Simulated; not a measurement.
Equation of state of LiAg

```
CELL_PARAMETERS angstrom
3.12274 0.00000 0.00000
0.00000 3.12274 0.00000
0.00000 0.00000 3.12274
ATOMIC_POSITIONS crystal
Li 0.50000 0.50000 0.50000
Ag 0.00000 0.00000 0.00000
```

Conventional cell: a = 3.123 Å, b = 3.123 Å, c = 3.123 Å, α = 90.00°, β = 90.00°, γ = 90.00°. Li (atom 1) has 8 Ag at 2.70 Å as nearest neighbours. Around Ag (atom 2) lie 8 Li at 2.70 Å.

Structure from Materials Project entry mp-2426 (possibly hypothetical), not relaxed further.

Methods: DFT, LDA, all-electron LAPW, scalar-relativistic; DFT, LDA, PAW with the program's default frozen-core files, scalar-relativistic.

For LAPW: a Γ-centred 12×12×12 k mesh, Fermi–Dirac smearing of 0.05 eV, basis error target 1 meV/atom, no spin polarisation. PAW takes a cutoff of 420 eV at this cell (files made with PBE, cores remade for this functional). The runs share mesh, smearing and spin set-up. Plane-wave (PAW) pressures include the program's estimate of the Pulay term.

The cell above is scaled evenly, with fractional coordinates and shape held.

```tsv
V/V(cell)	V (Å³/atom)	P, LAPW (GPa)	P, PAW (GPa)	free energy over the lowest listed, PAW (meV/atom)
0.9405	14.320	-0.89	-0.90	0.0
0.9800	14.921	-2.91	-2.91	7.3
1.0000	15.226	-3.75	-3.75	13.7
1.0200	15.530	-4.49	-4.49	21.5
1.0600	16.139	-5.71	-5.71	41.0
```

Cost: 10 timed runs behind this (inputs of 2 atoms) took 3.1 to 14 s of wall time each (median 9 s), on one thread (processor not recorded). The program was a development build.
